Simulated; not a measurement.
The system is ScCu.

```
Cu Sc
1.0
     3.25600    0.00000    0.00000
     0.00000    3.25600    0.00000
     0.00000    0.00000    3.25600
Cu Sc
1 1
Direct
  0.00000 0.00000 0.00000
  0.50000 0.50000 0.50000
```

Base run:

| Property | Result |
| --- | --- |
| Program | unnamed code |
| Functional | PBEsol |
| Potentials or basis | all-electron LAPW, scalar-relativistic |
| Cutoff | 229 eV |
| Density cutoff | 916 eV |
| Basis error allowed | 0.001 eV/atom |
| k mesh | 8 × 8 × 8 |
| Occupations | gaussian, width 0.02 eV |
| Spin | no spin polarisation |

Its results: pressure -3.9 GPa.

**Question.** The run is repeated on the same cell with these changes: functional from PBEsol to LDA; occupations from gaussian, width 0.02 eV to methfessel-paxton, width 0.2 eV. What comes out?

**Answer.** Pressure -7.6 GPa.

Not every run made on this cell is shown here.

Wall time of the runs with 2 atoms in the input: PBEsol single point, 7.4 s; LDA band structure, 9.7 s. They ran on one thread of Intel Xeon at 2.7 GHz. Each time covers all that its run computed. The hosts were shared with other jobs. The program was a development build.
